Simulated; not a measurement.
## ¹⁷O NMR of the central transition in Na₂CaP₂O₇

Cell: a Materials Project structure (computed, not necessarily an observed phase).

Space group P-1 (No. 2); a = 5.4667, b = 7.1798, c = 8.9288 Å, α = 69.39°, β = 89.13°, γ = 88.90°.

```csv
site,Wyckoff,site symmetry,x,y,z
Na1,2i,1,0.2343,0.8610,0.5489
Na2,2i,1,0.7339,0.2108,0.0186
Ca,2i,1,0.2314,0.2473,0.7203
P7,2i,1,0.2476,0.1171,0.1744
P9,2i,1,0.2940,0.4314,0.3095
O11,2i,1,0.5427,0.9967,0.7172
O12,2i,1,0.7231,0.8727,0.9992
O13,2i,1,0.1596,0.6323,0.2476
O14,2i,1,0.7286,0.6486,0.8424
O15,2i,1,0.0083,0.9480,0.7565
O16,2i,1,0.4310,0.5485,0.6698
O17,2i,1,0.8266,0.7240,0.5451
```

One atom of each set is listed.

Computed with an electronic-structure code: DFT, r2SCAN, plane waves and PAW, scalar-relativistic, 500 eV cutoff, Γ-centred 4×4×3 k-points, Fermi–Dirac smearing 0.02 eV.

¹⁷O has I = 5/2 and Q = -25.58 mb (Pyykkö 2018); at 16.4 T its Larmor frequency is ν₀ = 94.7 MHz. Only the quadrupole interaction is simulated: positions count from each site's isotropic chemical shift, and J coupling is left out, as are shift anisotropy and dipolar coupling, which fast spinning averages.

Problem. Simulate the second-order pattern (fast magic-angle spinning, Gaussian broadening 0.08 kHz) of site O17 (1 P at 1.53 Å; also 1 Ca at 2.33 Å, 2 Na at 2.46–2.81 Å).

Solution. The calculation gives C_Q = -5.35 MHz and η = 0.16, so ν_Q = 0.802 MHz and the centre of gravity lies at -19.3 ppm (-1.83 kHz).

offset (kHz), height and a bar:
```
   -4.744          0 
   -4.598          1 
   -4.451          7 ##
   -4.305          7 ##
   -4.158          7 ##
   -4.012          7 ##
   -3.865          8 ##
   -3.719          8 ##
   -3.572          8 ##
   -3.426          8 ##
   -3.279          8 ###
   -3.133         11 ###
   -2.986         44 #############
   -2.840         61 ##################
   -2.693         93 ############################
   -2.547         72 ######################
   -2.400         59 ##################
   -2.254         54 ################
   -2.107         51 ###############
   -1.961         50 ###############
   -1.814         50 ###############
   -1.668         51 ###############
   -1.522         53 ################
   -1.375         56 #################
   -1.229         61 ##################
   -1.082         71 #####################
   -0.936        100 ##############################
   -0.789         95 ############################
   -0.643         71 #####################
   -0.496         48 ##############
   -0.350          1 
   -0.203          0
```

At O17 V_zz points along its bond to P (within 1°).

The largest force is 0.6 eV/Å, so the atoms aren't at the calculated equilibrium and relaxing them would move these values.

The run behind this (24 atoms in its input) took 2.4 min of wall time on one thread of Intel Xeon Platinum 8259CL (Skylake/Cascade Lake). The command was `dft run input.yaml --threads 1 --pin off --max-ram 2560MiB --backend cpu --events-out ev --progress --plain --runs-dir out`. The host was shared, and the program was a development build.
